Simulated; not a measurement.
Eu (Fm-3m), DFT, PBE, PAW with the program's default frozen-core files, scalar-relativistic.

Command: `dft run input.yaml --threads 1 --pin off --max-ram 3072MiB --backend cpu --events-out ev --progress --plain --runs-dir out`

```yaml
crystal:
  lattice:
    - [0.0, 2.7893026914, 2.7893026914]
    - [2.7893026914, 0.0, 2.7893026914]
    - [2.7893026914, 2.7893026914, 0.0]
  atoms:
    - { symbol: Eu, position: [0.0, 0.0, 0.0], spin: 4.09 }
magnetization:
  spin_polarized: true
  initial_magnetization: 4.09
  spin_locking: { lock_magnetization: hard }
kpoints:
  mp_grid: { grid: [9, 9, 9] }
scf:
  occupations: { method: fixed }
  max_iter: 60
hamiltonian:
  xc: pbe
  pseudopotentials: { kind: paw }
output:
  forces: true
  stress: true
  eigenvalues: true
```

Output:

```
Error: inconsistent input (scf.occupations.method, magnetization.initial_magnetization): a σ = 0 step fill (method: fixed, or a smearing width below the step floor) with lock_magnetization: hard fills the spin channels independently at N_up = (N_el + M)/2 = 10.545 and N_down = (N_el − M)/2 = 6.455 (N_el = 17, M = 4.09) — both must be integers for a σ = 0 step fill; set magnetization.initial_magnetization to an odd integer, or use a smearing method with a finite width, such as fermi_dirac
```

Problem. What is wrong with this input?

Solution. Fixed occupations need whole electron counts in each spin channel, which a fractional held moment doesn't give.

Timing: the run behind this lasted 0.06 s of wall time on one thread of Arm Neoverse V1, with a peak memory of 0.071 GiB. The host was shared, and the program was a development build.
